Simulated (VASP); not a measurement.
# GaP (P6_3mc) in VASP: band structure with LDA

Aim: the band structure of GaP with LDA.

Everything below comes from runs of VASP 6.6.1. Logs are shortened: lines on timing, memory, paths and dates and some standing lists are left out, and cuts for length are marked.

### Step 1. The crystal as given

The structure is hexagonal, space group P6_3mc (No. 186). The conventional cell has a = 3.799 Å, b = 3.799 Å, c = 6.265 Å, α = 90.00°, β = 90.00°, γ = 120.00°. Around Ga (site symmetry 3m) lie 4 P at 2.33 to 2.34 Å. P (site symmetry 3m) has 4 Ga at 2.33 to 2.34 Å as nearest neighbours.

Measurements of this composition are mostly on another form, of space group No. 216.

### Step 2. Band structure, LDA, non-collinear spin, zero start, spin-orbit coupling

The input, INCAR:

```
ALGO = Fast ; EDIFF = 1E-6
ENCUT = 520 ; GGA_COMPAT = F
ISIF = 2 ; ISMEAR = 0
LASPH = T ; LCHARG = F
LORBIT = 11 ; LREAL = F
LSORBIT = T ; LWAVE = F
MAGMOM = 0 0 0 0 0 0 0 0 0 0 0 0 ; NBANDS = 50
NELM = 100 ; PREC = Accurate
SIGMA = 0.02
```

The input, KPOINTS:

```
k-points
0
Gamma
  9 9 4
```

The input, POSCAR:

```
GaP
1.0
    3.7989960000      0.0000000000      0.0000000000
   -1.8994980000      3.2900270000      0.0000000000
    0.0000000000      0.0000000000      6.2650710000
Ga P
2 2
Direct
    0.6666667000      0.3333333000      0.5001077000
    0.3333333000      0.6666667000      0.0001076700
    0.6666667000      0.3333333000      0.8738923000
    0.3333333000      0.6666667000      0.3738923000
```

The input, KPOINTS_OPT:

```
path GMKGALHA,LM,KH
15
line-mode
reciprocal
 0.0000000000  0.0000000000  0.0000000000  G
 0.5000000000  0.0000000000  0.0000000000  M

 0.5000000000  0.0000000000  0.0000000000  M
 0.3333333333  0.3333333333  0.0000000000  K

 0.3333333333  0.3333333333  0.0000000000  K
 0.0000000000  0.0000000000  0.0000000000  G

 0.0000000000  0.0000000000  0.0000000000  G
 0.0000000000  0.0000000000  0.5000000000  A

 0.0000000000  0.0000000000  0.5000000000  A
 0.5000000000  0.0000000000  0.5000000000  L

 0.5000000000  0.0000000000  0.5000000000  L
 0.3333333333  0.3333333333  0.5000000000  H

 0.3333333333  0.3333333333  0.5000000000  H
 0.0000000000  0.0000000000  0.5000000000  A

 0.5000000000  0.0000000000  0.5000000000  L
 0.5000000000  0.0000000000  0.0000000000  M

 0.3333333333  0.3333333333  0.0000000000  K
 0.3333333333  0.3333333333  0.5000000000  H
```

Potentials or basis: VASP PAW LDA potentials, release 64 (Ga_d, P).

The run is started by

```
$ cat potpaw_LDA.64/Ga_d/POTCAR potpaw_LDA.64/P/POTCAR > POTCAR
$ mpirun -np 1 vasp_ncl > vasp.out
```

OUTCAR:

```text
EDIFF = 1E-6
   ENCUT = 520
   ISIF = 2
   ISMEAR = 0
   LASPH = T
   LORBIT = 11
   LREAL = F
   LSORBIT = T
   NELM = 100
   PREC = Accurate

 ion  position               nearest neighbor table
   1  0.667  0.333  0.500-   4 2.33   4 2.33   4 2.33   3 2.34
   2  0.333  0.667  0.000-   3 2.33   3 2.33   3 2.33   4 2.34
   3  0.667  0.333  0.874-   2 2.33   2 2.33   2 2.33   1 2.34
   4  0.333  0.667  0.374-   1 2.33   1 2.33   1 2.33   2 2.34

  LATTYP: Found a hexagonal cell.
 ALAT       =     3.7989960000
 C/A-ratio  =     1.6491386145

  Lattice vectors:

 A1 = (   3.7989960000,   0.0000000000,   0.0000000000)
 A2 = (  -1.8994980000,   3.2900270000,   0.0000000000)
 A3 = (   0.0000000000,   0.0000000000,   6.2650710000)

Analysis of symmetry for initial positions (statically):
=====================================================================
 Subroutine PRICEL returns:
 Original cell was already a primitive cell.

 Routine SETGRP: Setting up the symmetry group for a
 hexagonal supercell.

 Subroutine GETGRP returns: Found 12 space group operations
 (whereof  6 operations were pure point group operations)
 out of a pool of 24 trial point group operations.

The static configuration has the point symmetry C_3v.
 The point group associated with its full space group is C_6v.

Analysis of symmetry for dynamics (positions and initial velocities):
=====================================================================
 Subroutine PRICEL returns:
 Original cell was already a primitive cell.

 Routine SETGRP: Setting up the symmetry group for a
 hexagonal supercell.

 Subroutine GETGRP returns: Found 12 space group operations
 (whereof  6 operations were pure point group operations)
 out of a pool of 24 trial point group operations.

The dynamic configuration has the point symmetry C_3v.
 The point group associated with its full space group is C_6v.

Analysis of structural, dynamic, and magnetic symmetry:
=====================================================================
 Subroutine PRICEL returns:
 Original cell was already a primitive cell.

 Routine SETGRP: Setting up the symmetry group for a
 hexagonal supercell.

 Subroutine GETGRP returns: Found 12 space group operations
 (whereof  6 operations were pure point group operations)
 out of a pool of 24 trial point group operations.

The overall configuration has the point symmetry C_3v.
 The point group associated with its full space group is C_6v.

 Subroutine INISYM returns: Found 12 space group operations
 (whereof  6 operations are pure point group operations),
 and found     1 'primitive' translations

----------------------------------------------------------------------------------------

                                     Primitive cell

  volume of cell :      78.3059

  direct lattice vectors                    reciprocal lattice vectors
     3.798996000  0.000000000  0.000000000     0.263227442  0.151974437  0.000000000
    -1.899498000  3.290027000  0.000000000     0.000000000  0.303948873  0.000000000
     0.000000000  0.000000000  6.265071000     0.000000000  0.000000000  0.159615111

  length of vectors
     3.798996000  3.798995961  6.265071000     0.303948870  0.303948873  0.159615111

  position of ions in fractional coordinates (direct lattice)
     0.666666700  0.333333300  0.500107700
     0.333333300  0.666666700  0.000107670
     0.666666700  0.333333300  0.873892300
     0.333333300  0.666666700  0.373892300

  ion indices of the primitive-cell ions
   primitive index   ion index
                 1           1
                 2           2
                 3           3
                 4           4

[... 87 lines left out ...]
   EFERMI_NEDOS =   21; number of points for ismear=-14 and -15
   IALGO  =     68    algorithm
   IMIX   =      4    mixing-type and parameters
     AMIX     =   0.40;   BMIX     =  1.00
     AMIX_MAG =   1.60;   BMIX_MAG =  1.00
  volume/ion in A,a.u.               =      19.58       132.11
  Fermi-wavevector in a.u.,A,eV,Ry     =   1.263507  2.387682 21.721011  1.596449
  Thomas-Fermi vector in A             =   2.396860
   LORBIT       =     11    0 simple, 1 ext, 2 COOP (PROOUT), +10 PAW based schemes
   GGA     = CA    functional components
   LHFCALC =     F    Hartree Fock is set to
   AEXX    =    0.0000 exact exchange contribution
   IVDW    =     0    specifies the selected vdW correction
   LEPSILON=     F    determine dielectric tensor
   LRPA    =     F    only Hartree local field effects (RPA)
 RMM-DIIS sequential band-by-band and
 Gauss-broadening in eV      SIGMA  =   0.02
  energy-cutoff  :      520.00
  volume of cell :       78.31
 maximum number of plane-waves:      4260
   NGX = 15   NGY = 15   NGZ = 23

 number of electron      35.9999999 magnetization       0.0000000      0.0000000      0.0000000

 number of electron      35.9999999 magnetization       0.0000000     -0.0000000      0.0000000

 number of electron      35.9999999 magnetization       0.0000000     -0.0000000     -0.0000000

 Free energy of the ion-electron system (eV)
  ---------------------------------------------------
  ext. energy  EPLUGINS =         0.00000000
  ---------------------------------------------------
  free energy    TOTEN  =       -20.88449431 eV

  energy without entropy =      -20.88449431  energy(sigma->0) =      -20.88449431

 E-fermi :   5.0985     XC(G=0): -10.3092

 val. band max:        4.9899678553   @ k =   0.0000   0.0000   0.0000
 cond. band min:       6.2615051765   @ k =   0.0000   0.0000   0.0000
 fundamental gap:      1.2715373212
 Fermi energy:         5.0984619658

 k-point     1 :       0.0000    0.0000    0.0000
  band No.  band energies     occupation
      1     -10.1775      1.00000
      2     -10.1775      1.00000
      3     -10.1535      1.00000
      4     -10.1535      1.00000
      5     -10.1514      1.00000
      6     -10.1514      1.00000
[... 1213 lines left out ...]
     47      10.0332      0.00000
     48      10.0363      0.00000

 [... further k-points ...]

 [bands above 48 left out]

------------------------ aborting loop because EDIFF is reached ----------------------------------------

  FORCE on cell =-STRESS in cart. coord.  units (eV):
  Direction    XX          YY          ZZ          XY          YZ          ZX
  --------------------------------------------------------------------------------------
  -------------------------------------------------------------------------------------
  Total       -0.0337997     -0.0337997     -0.0266218      0.0000000     -0.0000000     -0.0000000
  in kB       -0.6915581     -0.6915580     -0.5446951      0.0000000     -0.0000000     -0.0000000
  external PRESSURE =      -0.6426037 kB  Pullay stress =       0.0000000 kB

 VOLUME and BASIS-vectors are now :
 -----------------------------------------------------------------------------
  energy-cutoff  :      520.00
  volume of cell :       78.31
      direct lattice vectors                 reciprocal lattice vectors
     3.798996000  0.000000000  0.000000000     0.263227442  0.151974437  0.000000000
    -1.899498000  3.290027000  0.000000000     0.000000000  0.303948873  0.000000000
     0.000000000  0.000000000  6.265071000     0.000000000  0.000000000  0.159615111

 POSITION                                       TOTAL-FORCE (eV/Angst)
 -----------------------------------------------------------------------------------
      1.89950      1.09668      3.13321         0.000000     -0.000000      0.000613
     -0.00000      2.19335      0.00067        -0.000000      0.000000      0.000613
      1.89950      1.09668      5.47500         0.000000     -0.000000     -0.000613
     -0.00000      2.19335      2.34246        -0.000000      0.000000     -0.000613
 -----------------------------------------------------------------------------------
    total drift:                               -0.000085      0.000049      0.000566

  FREE ENERGIE OF THE ION-ELECTRON SYSTEM (eV)
  ---------------------------------------------------
  free  energy   TOTEN  =       -20.8844943102 eV

  energy  without entropy=      -20.8844943102  energy(sigma->0) =      -20.88449431

 Spin-Orbit-Coupling matrix elements

 Ion:    1  E_soc:     -0.0124640
 l=   1
     0.0000000    -0.0012005    -0.0012102
    -0.0012005     0.0000000    -0.0012005
    -0.0012102    -0.0012005     0.0000000
 l=   2
     0.0000000    -0.0001737     0.0000000    -0.0001737    -0.0007025
    -0.0001737     0.0000000    -0.0005257    -0.0001720    -0.0001737
     0.0000000    -0.0005257     0.0000000    -0.0005257     0.0000000
    -0.0001737    -0.0001720    -0.0005257     0.0000000    -0.0001737
    -0.0007025    -0.0001737     0.0000000    -0.0001737     0.0000000
 l=   3
     0.0000000     0.0000000     0.0000000     0.0000000     0.0000000     0.0000000     0.0000000
     0.0000000     0.0000000     0.0000000     0.0000000     0.0000000     0.0000000     0.0000000
     0.0000000     0.0000000     0.0000000     0.0000000     0.0000000     0.0000000     0.0000000
     0.0000000     0.0000000     0.0000000     0.0000000     0.0000000     0.0000000     0.0000000
[... 49 lines left out ...]
 l=   2
     0.0000000     0.0000000     0.0000000     0.0000000     0.0000000
     0.0000000     0.0000000     0.0000000     0.0000000     0.0000000
     0.0000000     0.0000000     0.0000000     0.0000000     0.0000000
     0.0000000     0.0000000     0.0000000     0.0000000     0.0000000
     0.0000000     0.0000000     0.0000000     0.0000000     0.0000000
 l=   3
     0.0000000     0.0000000     0.0000000     0.0000000     0.0000000     0.0000000     0.0000000
     0.0000000     0.0000000     0.0000000     0.0000000     0.0000000     0.0000000     0.0000000
     0.0000000     0.0000000     0.0000000     0.0000000     0.0000000     0.0000000     0.0000000
     0.0000000     0.0000000     0.0000000     0.0000000     0.0000000     0.0000000     0.0000000
     0.0000000     0.0000000     0.0000000     0.0000000     0.0000000     0.0000000     0.0000000
     0.0000000     0.0000000     0.0000000     0.0000000     0.0000000     0.0000000     0.0000000
     0.0000000     0.0000000     0.0000000     0.0000000     0.0000000     0.0000000     0.0000000

 total charge

# of ion       s       p       d       tot
------------------------------------------
    1        0.876   0.895  10.018  11.789
    2        0.876   0.895  10.018  11.789
    3        1.021   1.536   0.000   2.557
    4        1.021   1.536   0.000   2.557
--------------------------------------------------
tot          3.795   4.862  20.036  28.693

 magnetization (x)

# of ion       s       p       d       tot
------------------------------------------
    1       -0.000   0.000   0.000   0.000
    2        0.000   0.000   0.000   0.000
    3       -0.000  -0.000   0.000  -0.000
    4       -0.000   0.000   0.000  -0.000
--------------------------------------------------
tot         -0.000   0.000   0.000   0.000

 magnetization (y)

# of ion       s       p       d       tot
------------------------------------------
    1        0.000   0.000   0.000   0.000
    2        0.000   0.000   0.000   0.000
    3        0.000   0.000   0.000   0.000
    4        0.000   0.000   0.000   0.000
--------------------------------------------------
tot          0.000   0.000   0.000   0.000

 magnetization (z)

# of ion       s       p       d       tot
------------------------------------------
    1        0.000  -0.000   0.000  -0.000
    2       -0.000   0.000  -0.000   0.000
    3        0.000  -0.000   0.000  -0.000
    4        0.000  -0.000   0.000  -0.000
--------------------------------------------------
tot          0.000  -0.000  -0.000  -0.000
```

Wall time 18 min (1 thread of Intel Xeon Platinum 8488C (Sapphire Rapids), shared host); peak memory 0.6 GiB.

What came out:

| Property | Result |
| --- | --- |
| Free energy | -20.8845 eV |
| Pressure | -0.1 GPa |
| Net moment | 0.00 μB per cell |
| Valence electrons inside the program's atomic spheres | Ga 11.79; P 2.56 |

Moments on the atoms (μB; x, y, z):
```
Ga  0.00 0.00 0.00
Ga  0.00 0.00 0.00
P   0.00 0.00 0.00
P   0.00 0.00 0.00
```
